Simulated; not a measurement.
## NiPt: the effect of fixed moment

Crystal: NiPt.

```
Pt Ni
1.0
     1.35360    0.78150    4.22965
    -1.35360    0.78150    4.22965
     0.00000   -1.56300    4.22965
Pt Ni
1 1
Direct
  0.50000 0.50000 0.50000
  0.00000 0.00000 0.00000
```

The cell comes from a database or a generator and needn't be the stable form of this composition.

Alike in all runs:

- Program: an electronic-structure code
- Task: single point
- Functional: PBE
- Potentials or basis: built-in PAW
- Cutoff: 420 eV (not typed: the program's choice for these potentials)
- k mesh: 10 × 10 × 10
- Occupations: fermi-dirac, width 0.05 eV

Problem. One run gave: energy over the lowest run 23.4 meV/atom; pressure 4.3 GPa. Which fixed moment did it use?
A. 1.5
B. 1.2
C. 1
D. 0.5
E. 0

Solution. A.

```tsv
fixed moment	spin	starting moments	energy over the lowest run (meV/atom)	pressure (GPa)
0	collinear spin, program default start	-	32.0	1.4
0.2	collinear spin, ferromagnetic start	[0.0, 0.2] μB	29.5	1.5
0.5	collinear spin, ferromagnetic start	[0.0, 0.5] μB	17.9	1.9
0.8	collinear spin, ferromagnetic start	[0.0, 0.8] μB	4.1	2.4
1	collinear spin, ferromagnetic start	[0.0, 1.0] μB	0.0	2.8
1.2	collinear spin, ferromagnetic start	[0.0, 1.2] μB	1.8	3.2
1.5	collinear spin, ferromagnetic start	[0.0, 1.5] μB	23.4	4.3
2	collinear spin, ferromagnetic start	[0.0, 2.0] μB	176.0	7.2
```

Caveats: the total moment is fixed, so each spin has its own Fermi level; the thresholds are loose for stress.

Time and hardware: 8 timed runs behind this (PBE single point; inputs of 2 atoms) took 3.6 to 7.2 s of wall time each (median 5.6 s), on 2 threads of Arm Neoverse V2. Launch command: `dft run input.yaml --threads 2 --pin off --max-ram 5632MiB --backend cpu --events-out ev --progress --plain --runs-dir out`. The hosts were shared with other jobs. The program was a development build.
